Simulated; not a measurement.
## AgPt$_{3}$ under strain

Theory: DFT r2SCAN, scalar-relativistic, plane waves, PAW. Settings: 500 eV cutoff, 14×14×14 k-mesh, Gaussian smearing of 0.10 eV, no spin polarisation.

The relaxed crystal:

```
Ag Pt
1.0
     3.96872    0.00000    0.00000
     0.00000    3.96872    0.00000
     0.00000    0.00000    3.96872
Ag Pt
1 3
Direct
  0.00000 0.00000 0.00000
  0.00000 0.50000 0.50000
  0.50000 0.00000 0.50000
  0.50000 0.50000 0.00000
```

Deformation: c alone is stretched, the rest of the cell is held and the atoms relax, all within the symmetry that the strain leaves. Energies are extrapolated to zero smearing. On this cell's mesh the reference holds a stress of up to 0.11 GPa.

Spin–orbit coupling is left out, which can shift energies with elements as heavy as these.

```tsv
strain (%)	ΔE (meV/atom)	a (Å)	b (Å)	c (Å)
-4.5	29.2	3.969	3.969	3.790
-3.0	12.3	3.969	3.969	3.850
-1.5	2.8	3.969	3.969	3.909
+0.0	0.0	3.969	3.969	3.969
+1.5	3.1	3.969	3.969	4.028
+3.0	11.6	3.969	3.969	4.088
+4.5	25.1	3.969	3.969	4.147
```

Problem. What stiffness (1/V) d²E/dε² at zero strain does a cubic fit over all points give?

Solution. A cubic fit gives (1/V) d²E/dε² = 275 GPa at zero strain (the elastic constant along c at held a and b).

Cost: 7 runs of about 5.5 core-minutes in all, on Oxide Virtual Turin-like Processor (Zen 5) (shared hosts).